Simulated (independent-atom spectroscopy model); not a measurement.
Tl₂TeBr₆: microprobe k-ratios

Material: Tl₂TeBr₆, density 5.569 g/cm³ (from a DFT-relaxed cell). k-ratios are calculated against notional pure-element standards by Monte Carlo with 8000 tracks; absorption is included, secondary fluorescence is not, and H to Be give no line.

Beam 25 keV at normal incidence, take-off angle 52.5°.

```csv
line,mass share (%),k-ratio,k / mass fraction,escaping fraction,mean depth (nm)
Tl Mα,40.2,0.276,0.69,0.48,750
Te Lα,12.6,0.0966,0.77,0.66,710
Br Lα,47.2,0.356,0.75,0.44,770
```

Run: 3.3 s of CPU time on 1 thread of Intel(R) Xeon(R) Processor @ 2.60GHz (shared host), peak memory 0.87 GiB. The time includes the standards where they had not yet been cached.
